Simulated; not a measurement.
Input, command and steps of a relaxation.

```yaml
crystal:
  lattice:
    - [1.8870902652, 1.0895120726, 8.7046986292]
    - [-1.8870902652, 1.0895120726, 8.7046986292]
    - [0.0, -2.1790241452, 8.7046986292]
  atoms:
    - { symbol: Ga, position: [0.95318656, 0.95318656, 0.95318656] }
    - { symbol: Ga, position: [0.04646048, 0.04646048, 0.04646048] }
    - { symbol: Se, position: [0.24232763, 0.24232763, 0.24232763] }
    - { symbol: Se, position: [0.42402533, 0.42402533, 0.42402533] }
basis:
  ecutwfc: 420
kpoints:
  mp_grid: { grid: [6, 6, 6] }
hamiltonian:
  xc: pbe
  dispersion: d3bj
scf:
  occupations: { method: gaussian, width: 0.02 }
output:
  forces: true
  stress: true
  eigenvalues: true
  write_density: true
  write_potential: true
  elf: true
  volumetric_format: npy
relax:
  adjacent_minimum: "off"
  f_tol: 0.02
  max_steps: 70
  cell: { stress_tol: 0.1 }
```

```bash
dft run input.yaml --threads 2 --pin off --max-ram 5120MiB --backend cpu --events-out ev --progress --plain --runs-dir out
```

Computed with an electronic-structure code, DFT PBE+D3(BJ), scalar-relativistic, plane waves, PAW.

Of 7 frames 7 are shown, positions in Å and forces in eV/Å; the SCF threshold varies from step to step. Steps run on the plane waves of an earlier cell, with a Pulay correction in the pressure. The basis is chosen afresh for the last frame, the zero of the energies, and can be on the way; energy and pressure step there, also at an unchanged geometry. The mark taken_back stands on steps that the optimiser undid.

```xyz
4
Lattice="1.8871 1.0895 8.7047 -1.8871 1.0895 8.7047 0.0000 -2.1790 8.7047" Properties=species:S:1:pos:R:3:forces:R:3 pbc="T T T" step=1 free_energy_over_end_meV_per_atom=16.91 pressure_GPa=0.25
Ga    0.0000    0.0000   24.8916    0.0000    0.0000    0.0950
Ga    0.0000    0.0000    1.2133    0.0000    0.0000   -0.0880
Se    0.0000    0.0000    6.3282    0.0000    0.0000   -0.2630
Se    0.0000    0.0000   11.0730    0.0000    0.0000    0.2560
4
Lattice="1.8705 1.0799 8.3933 -1.8705 1.0799 8.3933 0.0000 -2.1599 8.3933" Properties=species:S:1:pos:R:3:forces:R:3 pbc="T T T" step=2 free_energy_over_end_meV_per_atom=7.33 pressure_GPa=-0.29
Ga    0.0000    0.0000   23.9504    0.0000    0.0000   -0.1460
Ga    0.0000    0.0000    1.2212    0.0000    0.0000    0.1410
Se    0.0000    0.0000    5.9483    0.0000    0.0000    0.1300
Se    0.0000    0.0000   10.8299    0.0000    0.0000   -0.1250
4
Lattice="1.8767 1.0835 7.9700 -1.8767 1.0835 7.9700 0.0000 -2.1670 7.9700" Properties=species:S:1:pos:R:3:forces:R:3 pbc="T T T" step=3 free_energy_over_end_meV_per_atom=1.19 pressure_GPa=-0.12
Ga    0.0000    0.0000   22.6817    0.0000    0.0000   -0.1270
Ga    0.0000    0.0000    1.2203    0.0000    0.0000    0.1110
Se    0.0000    0.0000    5.5362    0.0000    0.0000    0.1860
Se    0.0000    0.0000   10.3959    0.0000    0.0000   -0.1700
4
Lattice="1.9062 1.1006 7.8983 -1.9062 1.1006 7.8983 0.0000 -2.2011 7.8983" Properties=species:S:1:pos:R:3:forces:R:3 pbc="T T T" step=4 free_energy_over_end_meV_per_atom=1.71 pressure_GPa=-0.38 taken_back
Ga    0.0000    0.0000   22.4702    0.0000    0.0000    0.0530
Ga    0.0000    0.0000    1.2153    0.0000    0.0000   -0.0450
Se    0.0000    0.0000    5.5315    0.0000    0.0000   -0.1160
Se    0.0000    0.0000   10.2587    0.0000    0.0000    0.1070
4
Lattice="1.8897 1.0910 7.9129 -1.8897 1.0910 7.9129 0.0000 -2.1821 7.9129" Properties=species:S:1:pos:R:3:forces:R:3 pbc="T T T" step=5 free_energy_over_end_meV_per_atom=-0.34 pressure_GPa=-0.09
Ga    0.0000    0.0000   22.5123    0.0000    0.0000   -0.0100
Ga    0.0000    0.0000    1.2174    0.0000    0.0000    0.0090
Se    0.0000    0.0000    5.5144    0.0000    0.0000    0.0130
Se    0.0000    0.0000   10.3044    0.0000    0.0000   -0.0120
4
Lattice="1.8875 1.0898 7.9199 -1.8875 1.0898 7.9199 0.0000 -2.1795 7.9199" Properties=species:S:1:pos:R:3:forces:R:3 pbc="T T T" step=6 free_energy_over_end_meV_per_atom=-0.37 pressure_GPa=0.03
Ga    0.0000    0.0000   22.5334    0.0000    0.0000    0.0030
Ga    0.0000    0.0000    1.2172    0.0000    0.0000   -0.0030
Se    0.0000    0.0000    5.5213    0.0000    0.0000   -0.0030
Se    0.0000    0.0000   10.3116    0.0000    0.0000    0.0030
4
Lattice="1.8875 1.0898 7.9199 -1.8875 1.0898 7.9199 0.0000 -2.1795 7.9199" Properties=species:S:1:pos:R:3:forces:R:3 pbc="T T T" step=7 free_energy_over_end_meV_per_atom=0.00 pressure_GPa=0.03
Ga    0.0000    0.0000   22.5334    0.0000    0.0000    0.0030
Ga    0.0000    0.0000    1.2172    0.0000    0.0000   -0.0030
Se    0.0000    0.0000    5.5213    0.0000    0.0000   -0.0030
Se    0.0000    0.0000   10.3116    0.0000    0.0000    0.0030
```

The run took 62 s on 2 threads of Arm Neoverse V1 (shared host), peak memory 0.42 GiB.